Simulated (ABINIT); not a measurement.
# SnAs (Fm-3m) in ABINIT: phonons with LDA

Aim: the phonons of SnAs with LDA.

All numbers are computed with ABINIT 10.8.3 (patched build); they aren't measurements. Logs are shortened: lines on timing, memory, paths and dates and some standing lists are left out, and cuts for length are marked. The log counts tension as positive stress, the text compression.

## Step 1: Starting point

Symmetry: Fm-3m, No. 225, cubic system. Conventional cell: a = 5.681 Å, b = 5.681 Å, c = 5.681 Å, α = 90.00°, β = 90.00°, γ = 90.00°. Sn (site symmetry m-3m) is surrounded by 6 As at 2.84 Å. As (site symmetry m-3m) is surrounded by 6 Sn at 2.84 Å.

## Step 2: Phonons, LDA

run.abi reads:

```
# Datasets
ndtset 2

# Pseudopotentials
pp_dirpath "./"
pseudos "Sn.upf, As.upf"

# Structure
acell 4.0170736239 4.0170736239 4.0170736239 Angstrom
rprim
     0.0000000000     0.7071067812     0.7071067812
     0.7071067812     0.0000000000     0.7071067812
     0.7071067812     0.7071067812     0.0000000000
ntypat 2
znucl 50 33
natom 2
typat 1 2
xred
            0.0            0.0            0.0
            1/2            1/2            1/2

# Plane-wave basis
ecut 40.0

# k points
ngkpt 4 4 4
nshiftk 4
shiftk
     0.5000000000     0.5000000000     0.5000000000
     0.5000000000     0.0000000000     0.0000000000
     0.0000000000     0.5000000000     0.0000000000
     0.0000000000     0.0000000000     0.5000000000

# Exchange and correlation
ixc 7

# Bands and occupations
nband 23
occopt 3
tsmear 0.05 eV

# SCF cycle
nstep 80

# Output
prteig 0
prtebands 0
prtwf 0
prtden 0
prtpot 0

# Dataset 1: ground state
kptopt1 1
tolvrs1 1.0e-15
prtwf1 1
tolwfr1 1.0e-14
nbdbuf1 4
nline1 6

# Dataset 2: response at q = 0 to atomic displacements
rfphon2 1
rfatpol2 1 2
rfdir2 1 1 1
getwfk2 1
kptopt2 2
nqpt2 1
qpt2 0.0 0.0 0.0
tolvrs2 1.0e-8
```

mrgddb.in reads:

```
merged_DDB
SnAs
2
runo_DS1_DDB
runo_DS2_DDB
```

anaddb.abi reads:

```
ddb_filepath "merged_DDB"
output_file "anaddb.abo"
outdata_prefix "ana"
asr 1
chneut 0
dipdip 0
dieflag 0
enunit 0
eivec 1
nph1l 1
qph1l 0.0 0.0 0.0 1.0
```

Potentials or basis: PseudoDojo NC SR LDA v0.4.1 standard.

Started as:

```sh
> abinit run.abi > log 2>&1
> mrgddb < mrgddb.in > mrgddb.log 2>&1
> anaddb anaddb.abi > anaddb.log 2>&1
```

run.abo:

```text
.Version 10.8.3 of ABINIT
 DATASET    1 : space group Fm -3 m (#225); Bravais cF (face-center cubic)
================================================================================
 Values of the parameters that define the memory need for DATASET  1.
     intxc =       0    ionmov =       0      iscf =       7    lmnmax =       6
     lnmax =       6     mgfft =      45  mpssoang =       3    mqgrid =    3001
     natom =       2  nloc_mem =       1    nspden =       1   nspinor =       1
    nsppol =       1      nsym =      48    n1xccc =    2501    ntypat =       2
    occopt =       3   xclevel =       1
       mpw =        3752          nfft =       91125          nkpt =          10
================================================================================
================================================================================

 DATASET    2 : space group Fm -3 m (#225); Bravais cF (face-center cubic)
================================================================================
 Values of the parameters that define the memory need for DATASET  2 (RF).
     intxc =       0      iscf =       7    lmnmax =       6     lnmax =       6
     mgfft =      45  mpssoang =       3    mqgrid =    3001     natom =       2
  nloc_mem =       1    nspden =       1   nspinor =       1    nsppol =       1
      nsym =      48    n1xccc =    2501    ntypat =       2    occopt =       3
   xclevel =       1
      nfft =       91125          nkpt =         128
================================================================================
================================================================================

--------------------------------------------------------------------------------
------------- Echo of variables that govern the present computation ------------
--------------------------------------------------------------------------------
 -outvars: echo values of preprocessed input variables --------
            acell      7.5911689768E+00  7.5911689768E+00  7.5911689768E+00 Bohr
              amu      1.18710000E+02  7.49215900E+01
             ecut      4.00000000E+01 Hartree
           getwfk1          0
           getwfk2          1
              ixc           7
           jdtset        1    2
                       outvar_i_n : Printing only first  50 k-points.
           kptopt1          1
           kptopt2          2
         kptrlatt        4   -4    4     -4    4    4     -4   -4    4
          kptrlen      4.29421365E+01
            natom           2
            nband1         23
            nband2         23
           nbdbuf1          4
           nbdbuf2          2
           ndtset           2
            ngfft          45      45      45
             nkpt1         10
             nkpt2        128
            nline1          6
            nline2          4
             nqpt1          0
             nqpt2          1
            nstep          80
             nsym          48
           ntypat           2
                       prtocc : prtvol=0, do not print more k-points.
           occopt           3
        optdriver1          0
        optdriver2          1
           prtden           0
        prtebands           0
           prteig           0
            prtwf1          1
            prtwf2          0
           rfphon1          0
           rfphon2          1
            rprim      0.0000000000E+00  7.0710678120E-01  7.0710678120E-01
                       7.0710678120E-01  0.0000000000E+00  7.0710678120E-01
                       7.0710678120E-01  7.0710678120E-01  0.0000000000E+00
           shiftk      5.00000000E-01  5.00000000E-01  5.00000000E-01
          spgroup         225
           tolvrs1     1.00000000E-15
           tolvrs2     1.00000000E-08
           tolwfr1     1.00000000E-14
           tolwfr2     0.00000000E+00
           tsmear      1.83746611E-03 Hartree
            typat      1  2
                       outvars : Printing only first  50 k-points.
           xangst      0.0000000000E+00  0.0000000000E+00  0.0000000000E+00
                       2.8405000000E+00  2.8405000000E+00  2.8405000000E+00
            xcart      0.0000000000E+00  0.0000000000E+00  0.0000000000E+00
                       5.3677670607E+00  5.3677670607E+00  5.3677670607E+00
[... 210 lines left out ...]

================================================================================

 The perturbation idir=   2  ipert=   1 is
 symmetric of a previously calculated perturbation.
 So, its SCF calculation is not needed.
[... 9 lines left out ...]
 The perturbation idir=   3  ipert=   2 is
 symmetric of a previously calculated perturbation.
 So, its SCF calculation is not needed.

--------------------------------------------------------------------------------
 Perturbation wavevector (in red.coord.)   0.000000  0.000000  0.000000
 Perturbation : displacement of atom   1   along direction   1
 Found     4 symmetries that leave the perturbation invariant.
 symkpt : the number of k-points, thanks to the symmetries,
 is reduced to    40 .

--------------------------------------------------------------------------------

--------------------------------------------------------------------------------

 dfpt_looppert : total number of electrons, from k and k+q
  fully or partially occupied states are    2.900000E+01 and    2.900000E+01.
 Initialisation of the first-order wave-functions :
  ireadwf=   0

--- !BeginCycle
iteration_state: {dtset: 2, }
solver: {iscf: 7, nstep: 80, nline: 4, wfoptalg: 0, }
tolerances: {tolvrs: 1.00E-08, }
...

     iter   2DEtotal(Ha)        deltaE(Ha) residm    vres2
-ETOT  1   4.5953297653925     -1.914E+04 2.240E+01 2.113E+02
 ETOT  2  0.70781750089941     -3.888E+00 9.057E-02 2.675E+02
 ETOT  3  0.63774888427929     -7.007E-02 6.068E-04 2.016E+01
 ETOT  4  0.63391890683693     -3.830E-03 5.050E-05 1.083E+00
 ETOT  5  0.63361185660892     -3.071E-04 3.496E-06 9.039E-04
 ETOT  6  0.63361160948102     -2.471E-07 1.665E-07 4.786E-04
 ETOT  7  0.63361147701858     -1.325E-07 3.022E-08 6.931E-06
 ETOT  8  0.63361147537057     -1.648E-09 1.171E-09 2.894E-08
 ETOT  9  0.63361147538512      1.455E-11 2.339E-10 2.181E-10

 At SCF step    9       vres2   =  2.18E-10 < tolvrs=  1.00E-08 =>converged.
================================================================================

 ----iterations are completed or convergence reached----

 Mean square residual over all n,k,spin=   81.153E-14; max=  23.390E-11

 2DEtotal=    0.6336114754E+00 Ha. Also 2DEtotal=    0.172414465866E+02 eV
    (2DErelax=   -1.9141448479E+04 Ha. 2DEnonrelax=    1.9142082091E+04 Ha)
    (  non-var. 2DEtotal :    6.3360590108E-01 Ha)

--------------------------------------------------------------------------------
 Perturbation wavevector (in red.coord.)   0.000000  0.000000  0.000000
 Perturbation : displacement of atom   2   along direction   1
 Found     4 symmetries that leave the perturbation invariant.
 symkpt : the number of k-points, thanks to the symmetries,
 is reduced to    40 .

--------------------------------------------------------------------------------

--------------------------------------------------------------------------------

 dfpt_looppert : total number of electrons, from k and k+q
  fully or partially occupied states are    2.900000E+01 and    2.900000E+01.
 Initialisation of the first-order wave-functions :
  ireadwf=   0

--- !BeginCycle
iteration_state: {dtset: 2, }
solver: {iscf: 7, nstep: 80, nline: 4, wfoptalg: 0, }
tolerances: {tolvrs: 1.00E-08, }
...

     iter   2DEtotal(Ha)        deltaE(Ha) residm    vres2
-ETOT  1   10.945990630272     -5.451E+04 4.411E+01 3.811E+02
 ETOT  2  0.65745647637141     -1.029E+01 1.589E-01 9.596E+01
 ETOT  3  0.63567642329053     -2.178E-02 1.480E-03 5.092E+00
 ETOT  4  0.63321284218455     -2.464E-03 4.318E-05 8.514E-02
 ETOT  5  0.63316161508465     -5.123E-05 4.307E-06 2.708E-03
 ETOT  6  0.63316083923473     -7.758E-07 1.284E-07 2.404E-04
 ETOT  7  0.63316078091793     -5.832E-08 1.848E-08 1.494E-05
 ETOT  8  0.63316077727268     -3.645E-09 6.923E-10 6.986E-08
 ETOT  9  0.63316077710533     -1.673E-10 9.680E-11 1.980E-10

 At SCF step    9       vres2   =  1.98E-10 < tolvrs=  1.00E-08 =>converged.
================================================================================

 ----iterations are completed or convergence reached----

 Mean square residual over all n,k,spin=   36.609E-14; max=  96.802E-12

 2DEtotal=    0.6331607771E+00 Ha. Also 2DEtotal=    0.172291824616E+02 eV
    (2DErelax=   -5.4521890074E+04 Ha. 2DEnonrelax=    5.4522523235E+04 Ha)
    (  non-var. 2DEtotal :    6.3317210909E-01 Ha)

================================================================================

 ---- first-order wavefunction calculations are completed ----

 ==> Compute Derivative Database <==

  Dynamical matrix, in cartesian coordinates,
   if specified in the inputs, asr has been imposed
     j1       j2             matrix element
  dir pert dir pert     real part    imaginary part

   1    1   1    1         0.0109863103         0.0000000000
   1    1   1    2        -0.0109863103         0.0000000000

   2    1   2    1         0.0109863103         0.0000000000
   2    1   2    2        -0.0109863103         0.0000000000
[... 10 lines left out ...]
   3    2   3    1        -0.0109863087         0.0000000000
   3    2   3    2         0.0109863087         0.0000000000

  Phonon wavevector (reduced coordinates) :  0.00000  0.00000  0.00000
 Phonon energies in Hartree :
   0.000000E+00  0.000000E+00  0.000000E+00  3.622320E-04  3.622320E-04
   3.622320E-04
 Phonon frequencies in cm-1    :
   0.000000E+00  0.000000E+00  0.000000E+00  7.950074E+01  7.950074E+01
   7.950074E+01

== END DATASET(S) ==============================================================
================================================================================

 -outvars: echo values of variables after computation  --------
            acell      7.5911689768E+00  7.5911689768E+00  7.5911689768E+00 Bohr
           etotal1    -1.8455731464E+02
           etotal2     6.3316077711E-01
            fcart1    -0.0000000000E+00 -0.0000000000E+00 -0.0000000000E+00
                      -0.0000000000E+00 -0.0000000000E+00 -0.0000000000E+00
            fcart2     0.0000000000E+00  0.0000000000E+00  0.0000000000E+00
                       0.0000000000E+00  0.0000000000E+00  0.0000000000E+00
            rprim      0.0000000000E+00  7.0710678120E-01  7.0710678120E-01
                       7.0710678120E-01  0.0000000000E+00  7.0710678120E-01
                       7.0710678120E-01  7.0710678120E-01  0.0000000000E+00
           strten1     6.0359913252E-06  6.0359913252E-06  6.0359913252E-06
                       0.0000000000E+00  0.0000000000E+00  0.0000000000E+00
           strten2     0.0000000000E+00  0.0000000000E+00  0.0000000000E+00
                       0.0000000000E+00  0.0000000000E+00  0.0000000000E+00
           xangst      0.0000000000E+00  0.0000000000E+00  0.0000000000E+00
                       2.8405000000E+00  2.8405000000E+00  2.8405000000E+00
             xred      0.0000000000E+00  0.0000000000E+00  0.0000000000E+00
                       5.0000000000E-01  5.0000000000E-01  5.0000000000E-01
 Calculation completed.
```

Run time: 6.1 min. Hardware: 1 thread of Intel Xeon Platinum 8259CL at 2.50GHz (Skylake/Cascade Lake), shared host; peak memory 0.24 GiB.

Results:

```yaml
Free_energy: -5022.0604 eV
Pressure: -0.2 GPa
Highest_phonon_frequency_at_Γ_LO-TO_splitting_left_out: 80 cm⁻¹
```

Phonon frequencies in cm⁻¹ (negative: imaginary):
```
              q point     frequencies
(0.000, 0.000, 0.000)  0 0 0 80 80 80
```

Caveat: the mesh is coarse for a metal's response.
